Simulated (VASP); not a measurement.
Here is a VASP 6.6.1 calculation.

File INCAR:

```
PREC = Accurate ; ENCUT = 520
EDIFF = 1E-7 ; ISMEAR = 0
SIGMA = 0.1 ; LREAL = False
LASPH = True ; NELM = 100
ALGO = Fast ; ISIF = 2
LWAVE = False ; LCHARG = False
GGA = PS ; IVDW = 12
NBANDS = 54
```

File KPOINTS:

```
regular mesh
0
Gamma
  9 9 8
```

Contents of POSCAR:

```
Ni3Sn
1.0
    5.1742454339      0.0000000000      0.0000000000
   -2.5871227170      4.4810279912      0.0000000000
    0.0000000000      0.0000000000      4.1527843927
Ni Sn
6 2
Direct
    0.8401626153      0.6803252307      0.2500000000
    0.1598373847      0.8401626153      0.7500000000
    0.3196747693      0.1598373847      0.2500000000
    0.1598373847      0.3196747693      0.7500000000
    0.8401626153      0.1598373847      0.2500000000
    0.6803252307      0.8401626153      0.7500000000
    0.3333333333      0.6666666667      0.2500000000
    0.6666666667      0.3333333333      0.7500000000
```

Potentials or basis: VASP PAW PBE potentials, release 64 (Ni, Sn_d).

Launch:

```sh
$ cat potpaw_PBE.64/Ni/POTCAR potpaw_PBE.64/Sn_d/POTCAR > POTCAR
$ mpirun -np 1 vasp_std > vasp.out
```

(1) What does it give for the band gap on the k mesh?

(2) Estimate the pressure.

## Answers

(1) none (metal or under the smearing width).

(2) 0.1 GPa.

Caveat: the PAW data sets were made with another functional, which shifts forces and pressure a little; pairwise dispersion overbinds metals, which lowers pressure and volume.

The PBEsol+D3(BJ) single point behind this (8 atoms in its input) took 4.5 min of wall time on one MPI rank of Intel Xeon Platinum 8488C (Sapphire Rapids). The host was shared, so the time is rough.
